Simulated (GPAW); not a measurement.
Runs of GPAW 26.7.0 on SiC. The structure is hexagonal, space group P6_3mc (No. 186). The conventional cell has a = 3.076 Å, b = 3.076 Å, c = 10.071 Å, α = 90.00°, β = 90.00°, γ = 120.00°. Si (site symmetry 3m) has 4 C at 1.88 to 1.89 Å as nearest neighbours. Around Si (site symmetry 3m) lie 4 C at 1.88 to 1.89 Å. C (site symmetry 3m) is surrounded by 4 Si at 1.88 to 1.89 Å. C (site symmetry 3m) has 4 Si at 1.88 to 1.89 Å as nearest neighbours. The cell is a database's computed one.

| task | level | potentials or basis | cell | k mesh | cutoff (eV) | smearing | eigensolver | band path | band points | kernel | response ecut | mesh quality | gap on the mesh (eV) | pressure (GPa) | largest force (eV/Å) |
| --- | --- | --- | --- | --- | --- | --- | --- | --- | --- | --- | --- | --- | --- | --- | --- |
| band structure | BLYP | PAW data sets generated in the run's folder for this functional, pw | as given | 6 × 6 × 2 | 800 | fermi-dirac 0.05 eV | davidson | GMKGALHA,LM,KH | 100 | - | - | coarse | 2.53 | 9.4 | 0.01 |
| eps q | LDA | the program's PAW data sets (release 1.2.1) made for this functional, pw | as given | 8 × 8 × 2 | 650 | fermi-dirac 0.001 eV | - | - | - | ALDA | 50 eV | not flagged | 2.17 | - | - |
| band structure | M06-L | GPAW PAW data sets (gpaw-data 1.2.1), pw | as given | 6 × 6 × 2 | 800 | fermi-dirac 0.05 eV | - | GMKGALHA,LM,KH | 100 | - | - | coarse | 2.33 | -2.8 | 0.03 |
| band structure | mBEEF | GPAW PAW data sets (gpaw-data 1.2.1), pw | as given | 6 × 6 × 2 | 800 | fermi-dirac 0.05 eV | - | GMKGALHA,LM,KH | 100 | - | - | coarse | 2.69 | 0.3 | 0.01 |
| band structure | TPSS | GPAW PAW data sets (gpaw-data 1.2.1), pw | as given | 6 × 6 × 2 | 800 | fermi-dirac 0.05 eV | davidson | GMKGALHA,LM,KH | 100 | - | - | coarse | 2.21 | 3.4 | - |
| band structure | SCAN | GPAW PAW data sets (gpaw-data 1.2.1), pw | as given | 6 × 6 × 2 | 800 | fermi-dirac 0.05 eV | - | GMKGALHA,LM,KH | 60 | - | - | coarse | 2.58 | 0.9 | - |
| single point | PBE | GPAW PAW data sets (gpaw-data 1.2.1), pw | as given | 10 × 10 × 3 | 800 | fermi-dirac 0.05 eV | - | - | - | - | - | not flagged | (b) | 5.2 | 0.01 |
| band structure | PBEint | PAW data sets generated in the run's folder for this functional, pw | as given | 6 × 6 × 2 | 800 | fermi-dirac 0.05 eV | - | GMKGALHA,LM,KH | 100 | - | - | coarse | 2.09 | 3.3 | 0.01 |
| band structure | revTPSS | GPAW PAW data sets (gpaw-data 1.2.1), pw | as given | 6 × 6 × 2 | 800 | fermi-dirac 0.05 eV | davidson | GMKGALHA,LM,KH | 100 | - | - | coarse | 2.10 | (a) | - |
| relaxation of cell and atoms | LDA | the program's PAW data sets (release 1.2.1) made for this functional, pw | relaxed | 6 × 6 × 2 | 800 | fermi-dirac 0.05 eV | - | - | - | - | - | coarse | 2.18 | 0.0 | 0.01 |
| band structure | rSCAN | GPAW PAW data sets (gpaw-data 1.2.1), pw | as given | 6 × 6 × 2 | 800 | fermi-dirac 0.05 eV | - | GMKGALHA,LM,KH | 60 | - | - | coarse | 2.62 | (c) | - |

Alike in all rows: no spin polarisation.

Problem. Fill in the values left out.

Solution. (a) 2.2; (b) 2.22; (c) 0.4.

Caveats: the PAW data sets were made with another functional, which shifts forces and pressure a little (some runs); the forces don't sum to zero, a sign of grid noise (some runs); an odd mesh through Γ misses points on the zone boundary, where band edges often lie (some runs); the real-space grid changes only in steps as the cell moves (some runs).

Not every run made on this cell is shown here.

Timing: 11 timed runs behind this (inputs of 8 atoms) took 69 s to 18 min of wall time each (median 6.7 min), on one thread of various AMD EPYC, Arm Neoverse and Intel Xeon processors. For example: LDA cell relaxation, 69 s; PBE single point, 3.7 min; TPSS band structure, 6.7 min; M06-L band structure, 6.7 min; mBEEF band structure, 8.9 min; SCAN band structure, 15 min. This isn't a like-for-like benchmark. The hosts were shared, so the times are rough.
